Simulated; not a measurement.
The system is SrTl.

```xyz
2
Lattice="4.0320 0.0000 0.0000 0.0000 4.0320 0.0000 0.0000 0.0000 4.0320" Properties=species:S:1:pos:R:3 pbc="T T T"
Tl    2.0160    2.0160    2.0160
Sr    0.0000    0.0000    0.0000
```

Program: an electronic-structure code. Alike in all runs: potentials or basis built-in PAW; no spin polarisation; cell as given; smearing fermi-dirac 0.05 eV.

**Question.** Order these runs on this cell by their pressure, lowest first.
A. level LDA; k mesh 4 × 4 × 4; cutoff (eV) 420; mesh quality coarse
B. level r2SCAN; k mesh 7 × 7 × 7; cutoff (eV) 500; points for each segment of the path 14; mesh quality not flagged
C. level BLYP; k mesh 7 × 7 × 7; cutoff (eV) 420; points for each segment of the path 14; mesh quality not flagged

**Answer.** A (-1.9 GPa), B (0.5 GPa), C (3.1 GPa).

Caveats: some runs use coarse meshes; the PAW data sets come from PBE, with cores solved anew for the run's functional, which leaves a small shift of forces and pressure; the density of states is complete only up to the lowest level of the last band computed (some runs); the potentials were made for another functional, which shifts forces and pressure (some runs).

Not every run made on this cell is shown here.

Cost: 3 timed runs behind this (inputs of 2 atoms) needed 1.1 to 5.9 s of wall time each, on 2 threads of Arm Neoverse V2 or Intel Xeon at 2.7 GHz. Among them: BLYP band structure, 2.9 s; r2SCAN band structure, 5.9 s. Each time covers all that its run computed. The hosts were shared, and the program was a development build.
